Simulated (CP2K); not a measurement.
# NaF (Villiaumite) (Fm-3m) in CP2K: a series of runs

The runs below take NaF (Villiaumite) through single point, equation of state, with LDA.

Everything below comes from runs of CP2K 2026.2. Logs are shortened: lines on timing, memory, paths and dates and some standing lists are left out, and cuts for length are marked.

## Step 1: Starting point

It takes space group Fm-3m (No. 225, cubic). The conventional cell has a = 4.640 Å, b = 4.640 Å, c = 4.640 Å, α = 90.00°, β = 90.00°, γ = 90.00°. Na (site symmetry m-3m) has 6 F at 2.32 Å as nearest neighbours. Around F (site symmetry m-3m) lie 6 Na at 2.32 Å.

## Step 2: Single point, LDA, 12.49 Å³/atom

Input file naf_eos.inp:

```
&GLOBAL
  PROJECT naf_eos
  RUN_TYPE ENERGY_FORCE
  PRINT_LEVEL LOW
&END GLOBAL
&FORCE_EVAL
  METHOD QS
  STRESS_TENSOR ANALYTICAL
  &DFT
    BASIS_SET_FILE_NAME BASIS_MOLOPT_UZH
    POTENTIAL_FILE_NAME GTH_POTENTIALS
    &MGRID
      CUTOFF 1350
      REL_CUTOFF 60
      NGRIDS 4
    &END MGRID
    &QS
      METHOD GPW
      EPS_DEFAULT 1.0E-10
    &END QS
    &KPOINTS
      SCHEME MONKHORST-PACK 10 10 10
      GAMMA_CENTERED T
      SYMMETRY T
      SYMMETRY_BACKEND SPGLIB
    &END KPOINTS
    &SCF
      SCF_GUESS ATOMIC
      EPS_SCF 1.0E-6
      MAX_SCF 100
      ADDED_MOS 10
      CHOLESKY OFF
      EPS_EIGVAL 1.0E-7
      &DIAGONALIZATION ON
        ALGORITHM STANDARD
      &END DIAGONALIZATION
      &MIXING ON
        METHOD BROYDEN_MIXING
        ALPHA 0.4
        BETA 1.5
        NBUFFER 8
      &END MIXING
      &SMEAR ON
        METHOD FERMI_DIRAC
        ELECTRONIC_TEMPERATURE 580.23
      &END SMEAR
    &END SCF
    &XC
      &XC_FUNCTIONAL
        &LDA_X
        &END LDA_X
        &LDA_C_PW
        &END LDA_C_PW
      &END XC_FUNCTIONAL
    &END XC
    &PRINT
      &KPOINTS ON
      &END KPOINTS
      &MULLIKEN ON
      &END MULLIKEN
      &MO ON
        ENERGIES T
        OCCUPATION_NUMBERS T
        &EACH
          QS_SCF 0
        &END EACH
        ADD_LAST NUMERIC
      &END MO
    &END PRINT
  &END DFT
  &SUBSYS
    &CELL
      ABC 3.2809754647 3.2809754647 3.2809754647
      ALPHA_BETA_GAMMA 59.9999999988 59.9999999990 59.9999999990
      PERIODIC XYZ
    &END CELL
    &COORD
      SCALED
      Na  0.0000000000 0.0000000000 0.0000000000
      F   0.5000000000 0.5000000000 0.5000000000
    &END COORD
    &KIND Na
      BASIS_SET DZVP-MOLOPT-PBE-GTH-q9
      POTENTIAL GTH-PADE-q9
    &END KIND
    &KIND F
      BASIS_SET DZVP-MOLOPT-PBE-GTH-q7
      POTENTIAL GTH-PADE-q7
    &END KIND
    &PRINT
      &ATOMIC_COORDINATES ON
      &END ATOMIC_COORDINATES
      &CELL ON
      &END CELL
      &SYMMETRY ON
      &END SYMMETRY
    &END PRINT
  &END SUBSYS
  &PRINT
    &FORCES ON
    &END FORCES
    &STRESS_TENSOR ON
    &END STRESS_TENSOR
  &END PRINT
&END FORCE_EVAL
```

Potentials or basis: GTH_POTENTIALS Na GTH-PADE-q9, F GTH-PADE-q7; DZVP-MOLOPT-PBE-GTH basis.

The run is started by

```console
> OMP_NUM_THREADS=2 cp2k.psmp -i naf_eos.inp -o naf_eos.out
```

naf_eos.out:

```text

 CP2K| version string:                                       CP2K version 2026.2
 CP2K| Input file name                                               naf_eos.inp

 GLOBAL| Force Environment number                                              1
 GLOBAL| Basis set file name                                    BASIS_MOLOPT_UZH
 GLOBAL| Potential file name                                      GTH_POTENTIALS
 GLOBAL| MM Potential file name                                     MM_POTENTIAL
 GLOBAL| Coordinate file name                                      __STD_INPUT__
 GLOBAL| Method name                                                        CP2K
 GLOBAL| Project name                                                    naf_eos
 GLOBAL| Run type                                                   ENERGY_FORCE
 GLOBAL| FFT library                                                       FFTW3
[... 5 lines left out ...]
 GLOBAL| Global print level                                                  LOW
 GLOBAL| Total number of message passing processes                             1
 GLOBAL| Number of threads for this process                                    2
 GLOBAL| CPU model name                                 Intel(R) Xeon(R) 6975P-C

 CELL| Volume [angstrom^3]:                                            24.974336
 CELL| Vector a [angstrom]:       3.281     0.000     0.000   |a| =     3.280975
 CELL| Vector b [angstrom]:       1.640     2.841     0.000   |b| =     3.280975
 CELL| Vector c [angstrom]:       1.640     0.947     2.679   |c| =     3.280975
 CELL| Angle (b,c), alpha [degree]:                                    60.000000
 CELL| Angle (a,c), beta  [degree]:                                    60.000000
 CELL| Angle (a,b), gamma [degree]:                                    60.000000
 CELL| Numerically orthorhombic:                                              NO
 CELL| Periodicity                                                           XYZ

 CELL_REF| Volume [angstrom^3]:                                        24.974336
 CELL_REF| Vector a [angstrom     3.281     0.000     0.000   |a| =     3.280975
 CELL_REF| Vector b [angstrom     1.640     2.841     0.000   |b| =     3.280975
 CELL_REF| Vector c [angstrom     1.640     0.947     2.679   |c| =     3.280975
 CELL_REF| Angle (b,c), alpha [degree]:                                60.000000
 CELL_REF| Angle (a,c), beta  [degree]:                                60.000000
 CELL_REF| Angle (a,b), gamma [degree]:                                60.000000
 CELL_REF| Numerically orthorhombic:                                          NO
[... 11 lines left out ...]

  Total number of            - Atomic kinds:                                   2
                             - Atoms:                                          2
                             - Shell sets:                                     2
                             - Shells:                                        10
                             - Primitive Cartesian functions:                 12
                             - Cartesian basis functions:                     23
                             - Spherical basis functions:                     22

  Maximum angular momentum of- Orbital basis functions:                        2
                             - Local part of the GTH pseudopotential:          2
                             - Non-local part of the GTH pseudopotential:      1

 MODULE QUICKSTEP: ATOMIC COORDINATES IN ANGSTROM

   Atom Kind Element         X             Y             Z       Z(eff)     Mass
      1    1 Na   11      0.000000      0.000000      0.000000   9.0000  22.9898
      2    2 F     9      3.280975      1.894272      1.339453   7.0000  18.9984

 Crystal Symmetry Information
       International Symbol:                                               Fm-3m
       Point Group Symbol:                                                  m-3m
       Schoenflies Symbol:                                                  Oh^5
       Number of Symmetry Operations:                                         48

 SCF PARAMETERS         Density guess:                                    ATOMIC
[... 9 lines left out ...]
                        --------------------------------------------------------
                        level_shift [a.u.]:                             0.000000
                        added MOs                                        10    0
                        --------------------------------------------------------
                        Mixing method:                            BROYDEN_MIXING
[... 11 lines left out ...]
 *******************************************************************************
 BRILLOUIN| K-point scheme                                        Monkhorst-Pack
 BRILLOUIN| K-Point grid                                            10   10   10
[... 35 lines left out ...]
     3 Broy./Diag. 0.40E+00    1.8     0.03440180       -71.8853291879 -7.38E-01
     4 Broy./Diag. 0.40E+00    1.8     0.01610252       -72.0656449156 -1.80E-01
     5 Broy./Diag. 0.40E+00    1.8     0.00593224       -72.0219693019  4.37E-02
     6 Broy./Diag. 0.40E+00    1.8     0.00248543       -72.1191938909 -9.72E-02
     7 Broy./Diag. 0.40E+00    1.8     0.00104626       -72.1042575268  1.49E-02
     8 Broy./Diag. 0.40E+00    1.8     0.00065298       -72.1047815321 -5.24E-04
     9 Broy./Diag. 0.40E+00    1.8     0.00020466       -72.0994145918  5.37E-03
    10 Broy./Diag. 0.40E+00    1.8     0.00005357       -72.1004168136 -1.00E-03
    11 Broy./Diag. 0.40E+00    1.8     0.00002007       -72.1000792702  3.38E-04
    12 Broy./Diag. 0.40E+00    1.8     0.00000211       -72.1000751013  4.17E-06
    13 Broy./Diag. 0.40E+00    1.8     0.00000082       -72.1000664022  8.70E-06

  *** SCF run converged in    13 steps ***

  Electronic density on regular grids:        -15.9999999853        0.0000000147
  Core density on regular grids:               15.9999999999       -0.0000000001
  Total charge density on r-space grids:        0.0000000145
  Total charge density g-space grids:           0.0000000145

  Overlap energy of the core charge distribution:               0.00000000000000
  Self energy of the core charge distribution:               -190.19705252732064
  Core Hamiltonian energy:                                     53.35645008680521
  Hartree energy:                                              76.42214193025718
  Exchange-correlation energy:                                -11.68160589194301
  Electronic entropic energy:                                  -0.00000000000000
  Fermi energy:                                                 0.13092425900999

  Total energy:                                               -72.10006640220125
  Total energy (extrapolated to T->0):                        -72.10006640220125

 MO| EIGENVALUES AND OCCUPATION NUMBERS FOR K POINT 1
 MO|
 MO|  Index      Eigenvalue [a.u.]        Eigenvalue [eV]             Occupation
 MO|      1              -1.711646             -46.576252               2.000000
 MO|      2              -0.726826             -19.777947               2.000000
 MO|      3              -0.700537             -19.062570               2.000000
 MO|      4              -0.700537             -19.062570               2.000000
 MO|      5              -0.666792             -18.144332               2.000000
 MO|      6              -0.065552              -1.783765               2.000000
[... 10 lines left out ...]
 MO|     17               1.996664              54.331980               0.000000
 MO|     18               1.996664              54.331980               0.000000
 MO| Sum:                                                              16.000000
 MO| E(Fermi):            0.130924 a.u.          3.562630 eV
 MO| Band gap:            0.363166 a.u.          9.882253 eV
[... 302 lines left out ...]
 MO|
 MO|  Index      Eigenvalue [a.u.]        Eigenvalue [eV]             Occupation
 MO|      1              -1.711598             -46.574953               2.000000
 MO|      2              -0.712930             -19.399799               2.000000
 MO|      3              -0.702589             -19.118423               2.000000
 MO|      4              -0.702275             -19.109880               2.000000
 MO|      5              -0.679770             -18.497481               2.000000
 MO|      6              -0.055409              -1.507767               2.000000
[... 10 lines left out ...]
 MO|     17               2.000407              54.433842               0.000000
 MO|     18               2.124440              57.808945               0.000000
 MO| Sum:                                                              16.000000
 MO| E(Fermi):            0.130924 a.u.          3.562630 eV
 MO| Band gap:            0.428932 a.u.         11.671845 eV

 [... the levels of further k-points ...]

 !-----------------------------------------------------------------------------!
                     Mulliken Population Analysis

 #  Atom  Element  Kind  Atomic population                           Net charge
       1     Na       1          8.222912                              0.777088
       2     F        2          7.777088                             -0.777088
 # Total charge                             16.000000                  0.000000

 !-----------------------------------------------------------------------------!

 ENERGY| Total FORCE_EVAL ( QS ) energy [hartree]            -72.100067014658521

 FORCES| Atomic forces [hartree/bohr]
 FORCES|   Atom     x               y               z               |f|
 FORCES|      1  2.01031843E-15  4.07411420E-15  1.51283946E-14   1.57958257E-14
 FORCES|      2  1.98317717E-15  4.80960676E-14 -2.22724805E-16   4.81374524E-14
 FORCES| Sum     3.99349560E-15  5.21701818E-14  1.49056698E-14
 FORCES| Total atomic force                                       5.44045483E-14

 STRESS| Analytical stress tensor [bar]
 STRESS|                        x                   y                   z
 STRESS|      x       -3.80377301186E+04   1.29782101615E-03   1.10012638864E-02
 STRESS|      y        1.29782101615E-03  -3.80379935331E+04  -3.64903648300E-02
 STRESS|      z        1.10012638864E-02  -3.64903648300E-02  -3.80379692480E+04
 STRESS| 1/3 Trace                                            -3.80378976332E+04
 STRESS| Determinant                                          -5.50363363310E+13

 STRESS| Eigenvectors and eigenvalues of the analytical stress tensor [bar]
 STRESS|                        1                   2                   3
 STRESS| Eigenvalues  -3.80380200421E+04  -3.80379432446E+04  -3.80377296130E+04
 STRESS|      x          -0.025894170136     -0.038146424508      0.998936605721
 STRESS|      y           0.809212765222     -0.587513890303     -0.001459212963
 STRESS|      z           0.586944795151      0.808314467888      0.046081758292
```

It took 28 s on 2 threads of Intel Xeon 6975P-C (Granite Rapids), shared host; peak memory 0.48 GiB.

What came out:

| Item | Value |
| --- | --- |
| Free energy | -1961.9426 eV |
| Pressure | -3.8 GPa |
| Band gap on the k mesh | 5.93 eV, direct |
| Mulliken charges | Na +0.78; F -0.78 e |

Caveat: Mulliken charges move with the basis; the basis of atomic orbitals isn't converged, which shifts pressures, moduli and gaps.

## Step 3: Single point, LDA, 12.24 Å³/atom (volume scaled by 0.98)

naf_eos.inp, as its differences from that of step 2:

```diff
@@ -11,2 +11,3 @@
     POTENTIAL_FILE_NAME GTH_POTENTIALS
+    WFN_RESTART_FILE_NAME previous-RESTART.kp
     &MGRID
@@ -27,3 +28,3 @@
     &SCF
-      SCF_GUESS ATOMIC
+      SCF_GUESS RESTART
       EPS_SCF 1.0E-6
@@ -72,4 +73,4 @@
     &CELL
-      ABC 3.2809754647 3.2809754647 3.2809754647
-      ALPHA_BETA_GAMMA 59.9999999988 59.9999999990 59.9999999990
+      ABC 3.2589548316 3.2589548317 3.2589548317
+      ALPHA_BETA_GAMMA 59.9999999984 59.9999999986 59.9999999989
       PERIODIC XYZ
```

Potentials or basis: GTH_POTENTIALS Na GTH-PADE-q9, F GTH-PADE-q7; DZVP-MOLOPT-PBE-GTH basis.

The run is started by

```console
> OMP_NUM_THREADS=2 cp2k.psmp -i naf_eos.inp -o naf_eos.out
```

It took 29 s on 2 threads of Intel Xeon 6975P-C (Granite Rapids), shared host; peak memory 0.48 GiB.

Results (log left out):

- Free energy: -1961.9531 eV
- Pressure: -2.9 GPa
- Band gap on the k mesh: 6.04 eV, direct
- Mulliken charges: Na +0.78; F -0.78 e

Caveat: Mulliken charges move with the basis; the basis of atomic orbitals isn't converged, which shifts pressures, moduli and gaps.

## Step 4: Single point, LDA, 12.74 Å³/atom (volume scaled by 1.02)

naf_eos.inp, as its differences from that of step 3:

```diff
@@ -73,4 +73,4 @@
     &CELL
-      ABC 3.2589548316 3.2589548317 3.2589548317
-      ALPHA_BETA_GAMMA 59.9999999984 59.9999999986 59.9999999989
+      ABC 3.3027044123 3.3027044123 3.3027044123
+      ALPHA_BETA_GAMMA 59.9999999981 59.9999999989 59.9999999989
       PERIODIC XYZ
```

The run is started by

```console
> OMP_NUM_THREADS=2 cp2k.psmp -i naf_eos.inp -o naf_eos.out
```

Run time: 26 s. Hardware: 2 threads of Intel Xeon 6975P-C (Granite Rapids), shared host; peak memory 0.48 GiB.

The run converged. Its results:

- Free energy: -1961.9295 eV
- Pressure: -4.6 GPa
- Band gap on the k mesh: 5.83 eV, direct
- Mulliken charges: Na +0.78; F -0.78 e

Caveat: Mulliken charges move with the basis; the basis of atomic orbitals isn't converged, which shifts pressures, moduli and gaps.

## Step 5: Single point, LDA, 11.99 Å³/atom (volume scaled by 0.96)

naf_eos.inp, as its differences from that of step 4:

```diff
@@ -73,4 +73,4 @@
     &CELL
-      ABC 3.3027044123 3.3027044123 3.3027044123
-      ALPHA_BETA_GAMMA 59.9999999981 59.9999999989 59.9999999989
+      ABC 3.2366325227 3.2366325227 3.2366325226
+      ALPHA_BETA_GAMMA 59.9999999988 59.9999999983 59.9999999986
       PERIODIC XYZ
```

The run is started by

```console
> OMP_NUM_THREADS=2 cp2k.psmp -i naf_eos.inp -o naf_eos.out
```

Wall time 24 s (2 threads of Intel Xeon 6975P-C (Granite Rapids), shared host); peak memory 0.45 GiB.

Results (log left out):

- Free energy: -1961.9609 eV
- Pressure: -1.9 GPa
- Band gap on the k mesh: 6.15 eV, direct
- Mulliken charges: Na +0.78; F -0.78 e

Caveat: Mulliken charges move with the basis; the basis of atomic orbitals isn't converged, which shifts pressures, moduli and gaps.

## Step 6: Single point, LDA, 12.99 Å³/atom (volume scaled by 1.04)

naf_eos.inp, as its differences from that of step 5:

```diff
@@ -73,4 +73,4 @@
     &CELL
-      ABC 3.2366325227 3.2366325227 3.2366325226
-      ALPHA_BETA_GAMMA 59.9999999988 59.9999999983 59.9999999986
+      ABC 3.3241511458 3.3241511457 3.3241511458
+      ALPHA_BETA_GAMMA 59.9999999999 59.9999999997 59.9999999993
       PERIODIC XYZ
```

Potentials or basis: GTH_POTENTIALS Na GTH-PADE-q9, F GTH-PADE-q7; DZVP-MOLOPT-PBE-GTH basis.

The run is started by

```console
> OMP_NUM_THREADS=2 cp2k.psmp -i naf_eos.inp -o naf_eos.out
```

It took 25 s on 2 threads of Intel Xeon 6975P-C (Granite Rapids), shared host; peak memory 0.48 GiB.

It converged, with:

| Property | Result |
| --- | --- |
| Free energy | -1961.9141 eV |
| Pressure | -5.3 GPa |
| Band gap on the k mesh | 5.73 eV, direct |
| Mulliken charges | Na +0.78; F -0.78 e |

Caveat: Mulliken charges move with the basis; the basis of atomic orbitals isn't converged, which shifts pressures, moduli and gaps.

## Step 7: Single point, LDA, 11.74 Å³/atom (volume scaled by 0.94)

naf_eos.inp, as its differences from that of step 6:

```diff
@@ -73,4 +73,4 @@
     &CELL
-      ABC 3.3241511458 3.3241511457 3.3241511458
-      ALPHA_BETA_GAMMA 59.9999999999 59.9999999997 59.9999999993
+      ABC 3.2139979883 3.2139979883 3.2139979883
+      ALPHA_BETA_GAMMA 59.9999999982 59.9999999989 59.9999999985
       PERIODIC XYZ
```

The run is started by

```console
> OMP_NUM_THREADS=2 cp2k.psmp -i naf_eos.inp -o naf_eos.out
```

It took 30 s on 2 threads of Intel Xeon 6975P-C (Granite Rapids), shared host; peak memory 0.46 GiB.

The run converged. Its results:

| Quantity | Value |
| --- | --- |
| Free energy | -1961.9651 eV |
| Pressure | -0.8 GPa |
| Band gap on the k mesh | 6.27 eV, direct |
| Mulliken charges | Na +0.78; F -0.78 e |

Caveat: Mulliken charges move with the basis; the basis of atomic orbitals isn't converged, which shifts pressures, moduli and gaps.

## Step 8: Single point, LDA, 13.24 Å³/atom (volume scaled by 1.06)

naf_eos.inp, as its differences from that of step 7:

```diff
@@ -73,4 +73,4 @@
     &CELL
-      ABC 3.2139979883 3.2139979883 3.2139979883
-      ALPHA_BETA_GAMMA 59.9999999982 59.9999999989 59.9999999985
+      ABC 3.3453246539 3.3453246539 3.3453246538
+      ALPHA_BETA_GAMMA 59.9999999988 59.9999999984 59.9999999985
       PERIODIC XYZ
```

The run is started by

```console
> OMP_NUM_THREADS=2 cp2k.psmp -i naf_eos.inp -o naf_eos.out
```

Wall time 24 s (2 threads of Intel Xeon 6975P-C (Granite Rapids), shared host); peak memory 0.48 GiB.

It converged, with:

```
Free energy            : -1961.8967 eV
Pressure               : -5.9 GPa
Band gap on the k mesh : 5.63 eV, direct
Mulliken charges       : Na +0.78; F -0.78 e
```

Caveat: Mulliken charges move with the basis; the basis of atomic orbitals isn't converged, which shifts pressures, moduli and gaps.

## Step 9: Equation of state, LDA

Potentials or basis: GTH_POTENTIALS Na GTH-PADE-q9, F GTH-PADE-q7; DZVP-MOLOPT-PBE-GTH basis.

This step only gathers the single runs of the series.

Results:

```
Equilibrium volume : 11.57 Å³/atom (rough: see the caveat)
Bulk modulus       : 60 GPa (rough)
```

Energy against volume, from the lowest point:
| volume (Å³/atom) | energy (meV/atom) |
| --- | --- |
| 11.738 | 0.00 |
| 11.988 | 2.12 |
| 12.237 | 6.01 |
| 12.487 | 11.26 |
| 12.737 | 17.82 |
| 12.987 | 25.51 |
| 13.236 | 34.23 |

Caveat: the minimum lies near or beyond the end of the volumes run; the basis of atomic orbitals isn't converged, which shifts pressures, moduli and gaps.
